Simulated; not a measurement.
Input and output of a single-point calculation on GeSe2 (I-42d) from a database structure (r2SCAN). The cell was relaxed beforehand with r2SCAN.

```yaml
crystal:
  lattice:
    - [-2.9790478154, 2.9790478154, 4.7701182748]
    - [2.9790478154, -2.9790478154, 4.7701182748]
    - [2.9790478154, 2.9790478154, -4.7701182748]
  atoms:
    - { symbol: Ge, position: [0.75, 0.25, 0.5] }
    - { symbol: Ge, position: [0.0, 0.0, 0.0] }
    - { symbol: Se, position: [0.6386408868, 0.625, 0.5136408868] }
    - { symbol: Se, position: [0.375, 0.8886408868, 0.0136408868] }
    - { symbol: Se, position: [0.875, 0.3613591132, 0.9863591132] }
    - { symbol: Se, position: [0.1113591132, 0.125, 0.4863591132] }
kpoints:
  mp_grid: { grid: [6, 6, 6] }
  band_path:
    path:
      - [0.0, 0.0, 0.0]
      - [0.0, 0.0, 0.5]
      - [0.25, 0.25, 0.25]
      - [0.0, 0.5, 0.0]
      - [0.5, 0.5, -0.5]
      - [0.3475071946, 0.6524928054, -0.3475071946]
      - [-0.3475071946, 0.3475071946, 0.3475071946]
      - [-0.1950143893, 0.1950143893, 0.5]
      - [0.5, 0.5, -0.1950143893]
      - [0.463542, 0.463542, -0.463542]
    npoints: 1
hamiltonian:
  xc: r2scan
scf:
  occupations: { method: fixed }
  n_extra_bands: 5
output:
  forces: true
  stress: true
  eigenvalues: true
  write_density: true
  write_potential: true
  elf: true
  volumetric_format: npy
```

In the abridged output below, numbers in square brackets stand for lines, or ends of lines, that were taken out.
```
scf.n_extra_bands = 5 over 46 filled bands (N_el = 92.0): the run solves 51 bands
Functional definition: r2SCAN
Crystal: 6 atoms, lattice volume = 169.334 Å³
[1]
Symmetry: 8 space group operations
Space group: I-42d (ITA 122)
k-points: 30 of 216 (time reversal used)
SCF converged after 7 iterations
Free energy (F): -30520.190383 eV
[2]
--- Forces (eV/Å), atoms counted from 1 ---
  atom   1  Ge      0.00000      0.00000      0.00000
  atom   2  Ge      0.00000      0.00000      0.00000
  atom   3  Se      0.00000    -0.00489      0.00000
  atom   4  Se    -0.00489      0.00000      0.00000
  atom   5  Se      0.00489      0.00000      0.00000
  atom   6  Se      0.00000      0.00489      0.00000
--- Stress (GPa, compression-positive) ---
[3]
--- Band table (eV; the first three rows and the last of 30) ---
[4]
```

The rows of the band table are 0: (0, 0, 0) = Γ, 1: (0, 0, 1/6), 2: (0, 0, 1/3), 29: (-1/2, -1/2, -1/2) = M.

Question: Fill in the blanks. They hold the Fermi energy and the band table, the stress, cutoff and plane waves at Γ.

Answer:
```
[1]
Basis set: ecut = 500 eV, 4321 PW (Γ)
[2]
Fermi energy:    5.149264 eV
[3]
        0.004535       0.000000       0.000000
        0.000000       0.004535       0.000000
        0.000000       0.000000      -0.018488
  P = ⅓ Tr σ = -0.0031 GPa (-0.031 kbar)
[4]
  k-point 0: bands = […, 3.3249, 3.3249, 3.3624, 4.7811, 4.7811, 5.1493, 7.3882, 8.0050, 8.1633, 10.0429, …]
  k-point 1: bands = […, 3.3597, 3.3799, 3.5822, 4.2796, 4.6933, 4.8603, 7.8012, 8.0699, 8.6860, 9.8694, …]
  k-point 2: bands = […, 2.8935, 3.4500, 4.0463, 4.2931, 4.5622, 4.6824, 7.7356, 7.8705, 9.1737, 9.9009, …]
  k-point 29: bands = […, 3.0144, 3.0144, 3.2415, 3.2415, 4.7115, 4.7115, 7.1599, 7.1599, 8.5617, 8.5617, …]
```
The trailing digits, and the zero of the energies, depend on the potentials and thresholds.

Run as `dft run input.yaml --threads 4 --pin off --max-ram 5529MiB --backend cpu --events-out ev --progress --plain --runs-dir out`. Wall time 30 s on 4 threads of Arm Neoverse N1, on a shared host; peak host memory 0.97 GiB.

No spin polarisation and no zero-point or thermal motion.

The runs are scalar-relativistic, without spin-orbit coupling.
